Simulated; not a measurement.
The system is IrW.

```
Ir W
1.0
     4.45200    0.00000    0.00000
     0.00000    2.76000    0.00000
     0.00000    0.00000    4.81100
Ir W
2 2
Direct
  0.75000 0.50000 0.33300
  0.25000 0.50000 0.66700
  0.75000 0.00000 0.83300
  0.25000 0.00000 0.16700
```

```yaml
Program: an electronic-structure code
Task: single point
Functional: PBE
Potentials_or_basis: built-in PAW
Cutoff: "420 eV (not typed: the program's choice for these potentials)"
k_mesh: 6 × 10 × 6
Occupations: fermi-dirac, width 0.05 eV
Spin: no spin polarisation
```

On this cell: pressure 8.6 GPa; largest force 0.876 eV/Å; band gap on the k mesh none (metal or under the smearing width).

The same run follows on a disturbed copy (atoms moved at random, drawn with an rms of 0.05 Å):

```xyz
4
Lattice="4.4520 0.0000 0.0000 0.0000 2.7600 0.0000 0.0000 0.0000 4.8110" Properties=species:S:1:pos:R:3 pbc="T T T"
Ir    3.3163    1.3847    1.5796
Ir    1.1076    1.3589    3.1628
W     3.3419   -0.0199    4.0481
W     1.1519   -0.0217    0.8263
```

What does the disturbed cell give?

The energy (extrapolated to zero smearing) moves by +25.6 meV/atom; pressure 9.6 GPa; largest force 1.827 eV/Å; band gap on the k mesh none (metal or under the smearing width).

Forces on the atoms (eV/Å):
```
Ir   0.640 -0.231 -0.265
Ir  -0.012  0.026  1.826
W   -0.012  0.083 -1.286
W   -0.616  0.122 -0.276
```

Stress tensor (GPa, compression positive):
```
 9.70 -0.17 -0.31
-0.17  8.83 -0.46
-0.31 -0.46 10.14
```

Of two timed runs behind this (PBE single point; inputs of 4 atoms), the shorter needed 4.4 s of wall time and the longer 22 s, on 2 threads of Arm Neoverse V1. Launch command: `dft run input.yaml --threads 2 --pin off --max-ram 5120MiB --backend cpu --events-out ev --progress --plain --runs-dir out`. The hosts were shared, so the times are rough. The program was a development build.
